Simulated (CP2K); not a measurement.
The system is AlAs.

```xyz
2
Lattice="4.0028 0.0000 0.0000 2.0014 3.4665 0.0000 2.0014 1.1555 3.2683" Properties=species:S:1:pos:R:3 pbc="T T T"
As    6.0042    3.4665    2.4512
Al    0.0000    0.0000    0.0000
```

Base run:

```yaml
Program: CP2K 2026.2
Functional: LDA
Potentials_or_basis: POTENTIAL_UZH As GTH-PBE-q5, Al GTH-PBE-q3; TZVP-MOLOPT-PBE-GTH basis
Density_cutoff: 9184 eV
k_mesh: 8 × 8 × 8
Occupations: fermi-dirac, width 0.05 eV
Spin: no spin polarisation
```

Its results: band gap on the k mesh 1.27 eV, indirect (least direct gap 1.97 eV); pressure 2.5 GPa.

Task: After a change of settings the same cell gave: band gap on the k mesh 1.48 eV, indirect (least direct gap 2.07 eV); pressure 2.8 GPa. Which change was it?
A. functional from LDA to OLYP
B. functional from LDA to HLE16
C. functional from LDA to MS2
D. functional from LDA to PW91

Result: D.

PW91 binds less tightly than LDA, so the same cell stands under more pressure.

Caveats: the potentials were made for another functional, which shifts forces and pressure; the basis of atomic orbitals isn't converged, which shifts pressures, moduli and gaps.

Runs at the PBE level aren't shown here.

Time and hardware: 6 timed runs behind this (inputs of 2 atoms) took 31 to 78 s of wall time each (median 37 s), on one thread of Arm Neoverse V1. Launch command: `OMP_NUM_THREADS=1 cp2k.psmp -i alas_charges.inp -o alas_charges.out`. The hosts were shared, so the times are rough.
